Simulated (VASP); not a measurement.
ScS:

```xyz
2
Lattice="0.0000 2.5830 2.5830 2.5830 0.0000 2.5830 2.5830 2.5830 0.0000" Properties=species:S:1:pos:R:3 pbc="T T T"
Sc    2.5830    2.5830    2.5830
S     0.0000    0.0000    0.0000
```

Base run:

| Item | Value |
| --- | --- |
| Program | VASP 6.6.1 |
| Functional | PBEsol |
| Potentials or basis | VASP PAW PBE potentials, release 64 (Sc_sv, S) |
| Cutoff | 520 eV |
| k mesh | 6 × 6 × 6 |
| Occupations | gaussian, width 0.1 eV |
| Spin | no spin polarisation |

Its results: band gap on the k mesh none (metal or under the smearing width); pressure -0.9 GPa.

Question: The run is repeated on the same cell with these changes: cutoff from 520 eV to 300 eV; k mesh from 6 × 6 × 6 to 10 × 10 × 10. What comes out?

Answer: Band gap on the k mesh none (metal or under the smearing width); pressure -1.4 GPa.

Caveats: the PAW data sets were made with another functional, which shifts forces and pressure a little; the cutoff is under 1.25 times the usual one of these potentials, so pressure, stress and relaxed cells hold a basis-set (Pulay) error (some runs).

Cost: of two timed runs behind this (PBEsol single point; inputs of 2 atoms), the shorter took 20 s of wall time and the longer 28 s, on one MPI rank of Intel Xeon Platinum 8375C (Ice Lake). Launch command: `mpirun -np 1 vasp_std > vasp.out`. The hosts were shared with other jobs.
